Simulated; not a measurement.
# EuZn2P2 (P-3m1): reference runs

Reference runs on EuZn2P2: the cell as given and a disturbed copy.

Program: an electronic-structure code. These are calculated values, not measurements. Logs are shortened: lines on timing, memory, paths and dates and some standing lists are left out, and cuts for length are marked.

### Step 1. The structure

Symmetry: P-3m1, No. 164, trigonal system. Conventional cell: a = 4.064 Å, b = 4.064 Å, c = 6.911 Å, α = 90.00°, β = 90.00°, γ = 120.00°. Eu (site symmetry -3m) has 6 P at 3.00 Å as nearest neighbours. Around Zn (site symmetry 3m) lie 4 P at 2.44 to 2.51 Å. P (site symmetry 3m) is surrounded by 4 Zn at 2.44 to 2.51 Å.

The cell is a database's computed one.

### Step 2. Single point, PBEsol, collinear spin, ferromagnetic start

The input, input.yaml:

```yaml
crystal:
  lattice:
    - [4.0641881185, 0.0, 0.0]
    - [-2.0320940593, 3.5196901564, 0.0]
    - [0.0, 0.0, 6.91072704]
  atoms:
    - { symbol: Eu, position: [0.0, 0.0, 0.0], spin: 7.0 }
    - { symbol: Zn, position: [0.3333333333, 0.6666666667, 0.63405857] }
    - { symbol: Zn, position: [0.6666666667, 0.3333333333, 0.36594143] }
    - { symbol: P, position: [0.3333333333, 0.6666666667, 0.27023382] }
    - { symbol: P, position: [0.6666666667, 0.3333333333, 0.72976618] }
hamiltonian:
  xc: pbesol
  pseudopotentials: { kind: paw }
magnetization:
  spin_polarized: true
kpoints:
  mp_grid: { grid: [8, 8, 4] }
scf:
  occupations: { method: fermi_dirac, width: 0.05 }
output:
  forces: true
  stress: true
  eigenvalues: true
  write_density: true
  write_potential: true
  elf: true
  volumetric_format: npy
```

Potentials or basis: built-in PAW.

On the command line:

```
$ dft run input.yaml --threads 2 --pin off --max-ram 5632MiB --backend cpu --events-out ev --progress --plain --runs-dir out
```

Output:

```text
Warning: RAYON_NUM_THREADS=2 ignored (pool sized by the plan → 2); use --threads N
Engine: dft, x86_64-unknown-linux-gnu
Pseudopotentials: kind: paw
Pseudopotential: Eu, paw, valence charge 17, recommended cutoff 420 eV (normal), Eu.paw
Pseudopotential: Zn, paw, valence charge 12, recommended cutoff 420 eV (normal), Zn.paw
Pseudopotential: P, paw, valence charge 5, recommended cutoff 420 eV (normal), P.paw
Functional definition: PBEsol
  exchange = pbesol_x
  correlation = pbesol_c
Crystal: 5 atoms, lattice volume = 98.856 Å³
Basis set: ecut = 420 eV, 1955 PW (Γ), exchange–correlation on 60×60×96 points (8 copies of the dense FFT grid, shifted against one another)
Bands: 35, of which v1, the nominal top of the filled ones, is band 26 counted from 1 (25 counted from 0)
Symmetry: 12 space group operations
Space group: P-3m1 (ITA 164), of the structure as read, at distance tolerance 4.6e-5 Å
Magnetic group: BNS 164.85 (UNI 1315), of the structure as read, at distance tolerance 4.6e-5 Å
k-points: 35 of 256
Non-local potential: Eu, projectors of the file, l = 0: 3, l = 1: 2, l = 2: 2, l = 3: 3
Non-local potential: Zn, projectors of the file, l = 0: 2, l = 1: 2, l = 2: 3, l = 3: 1
Non-local potential: P, projectors of the file, l = 0: 2, l = 1: 2, l = 2: 2
PAW form: soft (Blöchl's): semilocal exchange-correlation on the pseudo side does not see the compensation charge
PAW frozen core: Eu, regenerated for the run's functional, and the local potential with it (the file was generated under x = pbe(κ = 0.804, μ = 0.2195149727645171), c = pbe(β = 0.06672455060314922))
PAW frozen core: Zn, regenerated for the run's functional, and the local potential with it (the file was generated under x = pbe(κ = 0.804, μ = 0.2195149727645171), c = pbe(β = 0.06672455060314922))
PAW frozen core: P, regenerated for the run's functional, and the local potential with it (the file was generated under x = pbe(κ = 0.804, μ = 0.2195149727645171), c = pbe(β = 0.06672455060314922))
PAW one-centre angular grid: Eu, 590 points (default); XC on 64 Gauss nodes
PAW one-centre angular grid: Zn, 590 points (default); XC on 64 Gauss nodes
PAW one-centre angular grid: P, 110 points (default); XC on 64 Gauss nodes
Initial density: superposition of atomic densities (chi_scale 0.1, normalization cell)
Starting moments: Σ|m| = 7 μB on 1 of 5 sites
Initial wavefunctions: pseudopotential atomic-orbital guess
Functional: x = pbesol(κ = 0.804, μ = 0.12345679012345678), c = pbesol(β = 0.046)
[... 13 lines left out ...]
SCF iter  11: F=—  HF=-16710.076508 eV  |F-HF|=—  |Δ(HF+E_count)|=   4.66e-8  Δρ=1.15e-5 (↑1.15e-5 ↓6.27e-6)  dr2=4.09e-7  dr2_m=1.99e-8  M=6.993 μB ∫|m|=7.120 μB  β_m=0.99  ethr=8.82e-9  ⟨swp⟩=2.0  Hψ=4212  notcnv=0  defer=145
SCF iter  12: F=—  HF=-16710.076508 eV  |F-HF|=—  |Δ(HF+E_count)|=   2.87e-7  Δρ=2.44e-6 (↑2.44e-6 ↓1.56e-6)  dr2=2.30e-8  dr2_m=9.13e-10  M=6.993 μB ∫|m|=7.120 μB  β_m=1.00  ethr=8.02e-10  ⟨swp⟩=2.0  Hψ=4250  notcnv=0  defer=145
SCF iter  13: F=-16710.076508 eV  HF=-16710.076508 eV  |F-HF|=2.20e-8  |Δ(HF+E_count)|=   8.07e-9  Δρ=4.39e-6 (↑4.39e-6 ↓7.23e-7)  dr2=2.21e-8  dr2_m=4.07e-9  M=6.993 μB ∫|m|=7.120 μB  ethr=4.50e-11  ⟨swp⟩=15.8  Hψ=20984  notcnv=0
SCF 1 converged in 13 iterations: F = -16710.076508 eV  dr2 = 2.21e-8
SCF converged after 13 iterations
Magnetization: 6.9929 μB (28.9964 up, 22.0036 down)
Absolute magnetization: 7.1233 μB (∫|ρ↑−ρ↓|, with the PAW one-centre terms)
Spin contamination: 0.0223 ħ² per cell (⟨S²⟩ above its minimum at these occupations)
Per-site moments (μB) at R_I (Å): [(6.717046051382705, 1.2370514428456456), (0.0045928573713173845, 1.0056321170945526), (0.004592857371317458, 1.0056321170945526), (-0.022095635785662454, 1.0056321170945526), (-0.022095635785662045, 1.0056321170945526)]
Free energy (F): -16710.076508 eV
Harris-Foulkes:  -16710.076508 eV  (|F-HF|=2.20e-8)
Internal energy: -16710.059782 eV  (E = F + TS)
E sigma→0 (E₀):  -16710.068145 eV
Entropy (-TS):   -0.016726 eV (-3.345 meV/atom)
Fermi energy:    10.293028 eV
--- Per-component energies (eV) ---
  E_band       = 89.193357
  E_kinetic    = 758.551619
  E_local      = -5620.611774  (includes V_loc(G=0)·N_el)
  E_nonlocal   = 1764.805251
  E_hartree    = 2320.726702
  E_xc         = -572.883990
  E_vxc        = -433.422242  (∫ρ·V_xc dr)
  E_paw        = -10971.037221  (= ΣΔE_a)
  E_vpaw       = -1021.587156  (= ΣTr[D̂ρ^β])
  E_aug_tail   = -0.000732  (compensation charges beyond the density's cutoff)
  E_ewald      = -4391.883370
  E_core_change = 2.273733  (= ΣΔE_core)
  E_smearing   = -0.016726  (= −TS)
  E_closure    = -0.000000  (closes the sum)
  Σ components = -16710.076508   (vs F -16710.076508, Δ=0.00e0)
--- Forces (eV/Å), atoms counted from 1 ---
  atom   1  Eu    -0.00000000     0.00000000     0.00000000
  atom   2  Zn     0.00000000     0.00000000     0.03118338
  atom   3  Zn     0.00000000    -0.00000000    -0.03118338
  atom   4  P      0.00000000     0.00000000    -0.13839873
  atom   5  P     -0.00000000    -0.00000000     0.13839873
  max |Σ_I F_I| component: 1.85e-17 eV/Å
--- Stress (GPa, compression-positive) ---
       -2.918427      -0.000000      -0.000000
       -0.000000      -2.918427       0.000000
       -0.000000       0.000000      -3.743199
  P = ⅓ Tr σ = -3.1934 GPa (-31.934 kbar)
--- Band table (eV; the first three rows and the last of 70) ---
  k-point 0 ↑: bands = ["-30.9852", "-9.8910", "-9.6626", "-9.6626", "-2.0813", "-0.6281", "2.2921", "2.2921", "2.3495", "2.3495", "2.6014", "2.6014", "2.7000", "2.7001", "2.8376", "2.8376", "4.3492", "8.1348", "8.1348", "9.1065", "9.1916", "9.1916", "9.8163", "9.9637", "9.9637", "10.0601", "10.2282", "10.5088", "10.5088", "10.8333", "10.9771", "11.4849", "11.9756", "11.9756", "12.7729"]
  k-point 1 ↑: bands = ["-30.9852", "-9.8925", "-9.6626", "-9.6626", "-1.9349", "-0.8428", "2.2867", "2.2867", "2.3548", "2.3548", "2.5117", "2.6054", "2.6054", "2.7195", "2.8330", "2.8330", "4.9378", "8.2663", "8.2663", "8.3017", "9.0227", "9.0227", "9.7756", "9.9668", "9.9668", "10.0307", "10.0601", "10.3168", "10.3168", "10.4958", "11.7231", "12.0137", "12.0137", "12.2666", "13.1208"]
  k-point 2 ↑: bands = ["-30.9852", "-9.8940", "-9.6626", "-9.6626", "-1.6982", "-1.1461", "2.2819", "2.2819", "2.3597", "2.3597", "2.3993", "2.6094", "2.6094", "2.7199", "2.8283", "2.8283", "5.6980", "7.3788", "8.5820", "8.5820", "8.6587", "8.6587", "9.7998", "9.9693", "9.9693", "10.0118", "10.0601", "10.1970", "10.1970", "10.3297", "11.9262", "11.9262", "11.9355", "13.2702", "13.8986"]
  k-point 34 ↓: bands = ["-27.9411", "-7.7165", "-7.6014", "-7.5575", "-0.6407", "-0.3924", "2.4533", "2.4586", "2.4747", "2.5157", "2.5396", "2.6140", "2.6143", "2.7600", "2.9737", "3.0215", "4.5786", "4.7613", "5.9873", "6.9782", "7.4454", "8.0066", "11.6043", "12.1683", "13.3288", "13.8187", "14.0882", "14.2525", "14.5783", "14.6007", "14.6597", "14.9556", "14.9757", "15.2852", "15.3834"]
```

rho_z.tsv:

```text
# z_ang	rho[e/angstrom^3]	rho_spin[e/angstrom^3]
# format = dft-planar-average/11
# lattice	4.064188119	0.000000000	0.000000000
# lattice	-2.032094059	3.519690156	0.000000000
# lattice	0.000000000	0.000000000	6.910727040
# sites	5
# site	63	0.000000000	0.000000000	0.000000000
# site	30	-0.000000000	2.346460104	4.381805705
# site	30	2.032094059	1.173230052	2.528921335
# site	15	-0.000000000	2.346460104	1.867512167
# site	15	2.032094059	1.173230052	5.043214873
0.000000	1.043197e0	6.350602e-1
0.143973	9.789173e-1	5.610028e-1
0.287947	8.164119e-1	3.885988e-1
0.431920	6.211538e-1	2.158154e-1
0.575894	4.483534e-1	1.025601e-1
0.719867	3.240311e-1	4.748158e-2
[... 40 lines left out ...]
6.622780	8.164119e-1	3.885988e-1
6.766754	9.789173e-1	5.610028e-1
```

Run time: 14 s. Hardware: 2 threads of AMD EPYC 7R13 (Zen 3), shared host; peak memory 0.58 GiB.

What came out:

- Free energy: -16710.0765 eV
- Pressure: -3.2 GPa
- Largest force: 0.138 eV/Å
- Band gap on the k mesh: none (metal or under the smearing width)
- Net moment: 6.99 μB per cell
- Absolute moment: 7.12 μB per cell
- Site moments: Eu +6.72; Zn +0.00; P -0.02 μB

Forces in eV/Å, atoms in the order of the input:
```
Eu   0.000  0.000  0.000
Zn   0.000  0.000  0.031
Zn   0.000  0.000 -0.031
P    0.000  0.000 -0.138
P    0.000  0.000  0.138
```

Caveat: spin-orbit coupling is left out, which moves the levels of the heavy elements; a cell with one magnetic atom can't hold antiferromagnetic order, which such compounds often take; without U or exact exchange the f levels are misplaced, which can close gaps and shift moments and volumes; the PAW data sets come from PBE, with cores solved anew for the run's functional, which leaves a small shift of forces and pressure.

### Step 3. Single point, PBEsol, collinear spin, ferromagnetic start (atoms moved at random, drawn with an rms of 0.05 Å)

The input, input.yaml:

```yaml
crystal:
  lattice:
    - [4.0641881185, 0.0, 0.0]
    - [-2.0320940593, 3.5196901564, 0.0]
    - [0.0, 0.0, 6.91072704]
  atoms:
    - { symbol: Eu, position: [-0.005851, -0.000337, 0.001263], spin: 7.0 }
    - { symbol: Zn, position: [0.333825, 0.664132, 0.628187] }
    - { symbol: Zn, position: [0.657682, 0.33289, 0.364137] }
    - { symbol: P, position: [0.328285, 0.666006, 0.270127] }
    - { symbol: P, position: [0.66382, 0.317189, 0.727412] }
hamiltonian:
  xc: pbesol
  pseudopotentials: { kind: paw }
magnetization:
  spin_polarized: true
kpoints:
  mp_grid: { grid: [8, 8, 4] }
scf:
  occupations: { method: fermi_dirac, width: 0.05 }
output:
  forces: true
  stress: true
  eigenvalues: true
```

Potentials or basis: built-in PAW.

On the command line:

```
$ dft run input.yaml --threads 2 --pin off --max-ram 5632MiB --backend cpu --events-out ev --progress --plain --runs-dir out
```

It took 64 s on 2 threads of AMD EPYC 7R13 (Zen 3), shared host; peak memory 0.9 GiB.

Results (log left out):

- Free energy: -16710.0581 eV
- Pressure: -3.0 GPa
- Largest force: 0.377 eV/Å
- Band gap on the k mesh: none (metal or under the smearing width)
- Net moment: 6.99 μB per cell
- Absolute moment: 7.12 μB per cell
- Site moments: Eu +6.71; Zn +0.00, +0.01; P -0.02 μB

Forces on the atoms (eV/Å):
```
Eu   0.073 -0.076 -0.147
Zn   0.031 -0.210  0.207
Zn   0.085  0.000  0.011
P   -0.067 -0.015 -0.262
P   -0.123  0.301  0.191
```

Stress tensor (GPa, compression positive):
```
-3.03 -0.06  0.17
-0.06 -2.64  0.02
 0.17  0.02 -3.40
```

Levels at points of the mesh, in eV from the Fermi level:
Spin up:
```csv
k point,band 26,band 27,band 28,band 29,band 30,band 31,band 32,band 33
"(0.00, 0.00, 0.00)",-0.23,-0.09,0.20,0.23,0.53,0.69,1.20,1.67
"(0.00, 0.00, -0.50)",-0.28,-0.23,-0.12,-0.09,0.03,1.62,1.65,1.67
"(0.00, -0.50, 0.00)",-0.30,-0.30,-0.24,-0.22,-0.20,2.17,2.60,3.88
"(0.00, -0.50, -0.50)",-0.30,-0.29,-0.23,-0.16,-0.08,1.26,1.75,2.33
"(-0.50, 0.00, 0.00)",-0.30,-0.30,-0.26,-0.24,-0.20,2.11,2.53,3.88
"(-0.50, 0.00, -0.50)",-0.30,-0.29,-0.23,-0.17,-0.08,1.22,1.76,2.34
"(-0.50, -0.50, 0.00)",-0.30,-0.30,-0.26,-0.24,-0.20,1.97,2.52,3.91
"(-0.50, -0.50, -0.50)",-0.30,-0.30,-0.20,-0.17,-0.09,1.25,1.82,2.28
```
Spin down:
| k point | band 18 | band 19 | band 20 | band 21 | band 22 | band 23 | band 24 | band 25 | band 26 | band 27 |
| --- | --- | --- | --- | --- | --- | --- | --- | --- | --- | --- |
| (0.00, 0.00, 0.00) | -2.08 | -2.02 | -0.73 | -0.71 | -0.67 | 0.19 | 0.99 | 1.50 | 2.16 | 2.23 |
| (0.00, 0.00, -0.50) | -2.63 | -1.64 | -1.58 | -1.44 | -1.39 | 0.18 | 1.48 | 2.16 | 2.21 | 3.39 |
| (0.00, -0.50, 0.00) | -5.06 | -3.13 | -3.03 | -2.94 | -2.20 | 0.09 | 2.52 | 2.57 | 3.68 | 3.97 |
| (0.00, -0.50, -0.50) | -5.72 | -3.42 | -3.37 | -1.66 | -1.59 | 0.28 | 1.12 | 2.05 | 2.48 | 3.52 |
| (-0.50, 0.00, 0.00) | -4.99 | -3.17 | -3.05 | -2.87 | -2.20 | 0.05 | 2.45 | 2.50 | 3.69 | 3.96 |
| (-0.50, 0.00, -0.50) | -5.66 | -3.47 | -3.38 | -1.67 | -1.55 | 0.28 | 1.07 | 2.06 | 2.49 | 3.53 |
| (-0.50, -0.50, 0.00) | -4.92 | -3.20 | -3.03 | -2.83 | -2.18 | 0.05 | 2.31 | 2.47 | 3.72 | 3.96 |
| (-0.50, -0.50, -0.50) | -5.59 | -3.51 | -3.37 | -1.66 | -1.54 | 0.32 | 1.08 | 2.12 | 2.44 | 3.57 |

Caveat: spin-orbit coupling is left out, which moves the levels of the heavy elements; a cell with one magnetic atom can't hold antiferromagnetic order, which such compounds often take; without U or exact exchange the f levels are misplaced, which can close gaps and shift moments and volumes; the PAW data sets come from PBE, with cores solved anew for the run's functional, which leaves a small shift of forces and pressure. The state reached can hang on the start; a lower one may exist.
